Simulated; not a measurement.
Crystal: Al2O3.

```
CELL_PARAMETERS angstrom
2.39880 1.38495 4.46271
-2.39880 1.38495 4.46271
0.00000 -2.76990 4.46271
ATOMIC_POSITIONS crystal
Al 0.69320 0.69320 0.69320
Al 0.30680 0.30680 0.30680
Al 0.50000 0.50000 0.50000
Al 0.00000 0.00000 0.00000
O 0.10797 0.39604 0.72036
O 0.27964 0.89203 0.60396
O 0.60396 0.27964 0.89203
O 0.39604 0.72036 0.10797
O 0.72036 0.10797 0.39604
O 0.89203 0.60396 0.27964
```

Measurements of this composition are mostly on another form, of space group No. 167.

Program: an electronic-structure code. Alike in all runs: potentials or basis built-in PAW; no spin polarisation; cell as given; smearing fermi-dirac 0.05 eV. Hardware: 4 threads of Arm Neoverse N1, with other jobs on the host.

Order these runs on this cell by their wall time, lowest first.
A. task single point; level PBE; k mesh 3 × 3 × 3; cutoff (eV) 420; mesh quality coarse
B. task band structure; level LDA; k mesh 7 × 7 × 7; cutoff (eV) 420; points for each segment of the path 10; mesh quality not flagged
C. task single point; level PBE; k mesh 7 × 7 × 7; cutoff (eV) 250; mesh quality not flagged

A (0.85 s), C (2.3 s), B (16 s).

Caveats: some runs use coarse meshes; the cutoff lies under the one recommended for these potentials (some runs).
